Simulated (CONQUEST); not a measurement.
# AgI under changes of volume

One of the cells (29.346 Å³/atom); the others are scaled copies at fixed shape and fractional positions:

```
CELL_PARAMETERS angstrom
4.36214 0.00000 0.00000
0.00000 4.36214 0.00000
0.00000 0.00000 6.16900
ATOMIC_POSITIONS crystal
I 0.00000 0.00000 0.50000
I 0.50000 0.50000 0.00000
Ag 0.00000 0.00000 0.00000
Ag 0.50000 0.50000 0.50000
```


```yaml
Program: CONQUEST 1.3
Functional: LDA-GTH
Potentials_or_basis: PseudoDojo NC LDA, DZP, grid of 40 × 40 × 60 points
k_mesh: 4 × 4 × 3
Occupations: fermi-dirac, width 0.027 eV
Spin: no spin polarisation
```

| volume (Å³/atom) | energy over the lowest point (meV/atom) | pressure (GPa) | gap on the mesh (eV) |
| --- | --- | --- | --- |
| 27.586 | 0.00 | -2.3 | 0.43 |
| 28.173 | 9.86 | -3.1 | 0.49 |
| 28.759 | 22.23 | -3.8 | 0.54 |
| 29.346 | 36.52 | -4.1 | 0.59 |
| 29.933 | 52.30 | -4.6 | 0.63 |
| 30.520 | 70.29 | -5.4 | 0.68 |
| 31.107 | ? | ? | ? |

Q: What does the run at 31.107 Å³/atom give?

A: Energy over the lowest point 90.61 meV/atom; pressure -5.6 GPa; gap on the mesh 0.72 eV.

Worked out: A Birch-Murnaghan fit of order 3 (a polynomial in V^(-2/3)) to the other rows has no minimum within the range. It gives 89.55 meV/atom at 31.107 Å³/atom, against the run's 90.61, and -dE/dV = -5.5 GPa, against -5.6. A straight line through the other rows of the gap, of slope 2.43 eV per unit of ln V, extrapolates to 0.73 eV, against the run's 0.72.

Energies are extrapolated to zero smearing.

Caveats: spin-orbit coupling is left out, which moves the levels of the heavy elements; an odd mesh through Γ misses points on the zone boundary, where band edges often lie; the basis of atomic orbitals isn't converged, which shifts pressures, moduli and gaps; the run breaks the cell's symmetry a little.

Cost: 7 timed runs behind this (LDA-GTH equation of state) took 19 to 22 s of wall time each (median 21 s), on one thread of Intel Xeon Platinum 8488C (Sapphire Rapids). Launch command: `Conquest`. The hosts were shared with other jobs, which can slow a run.
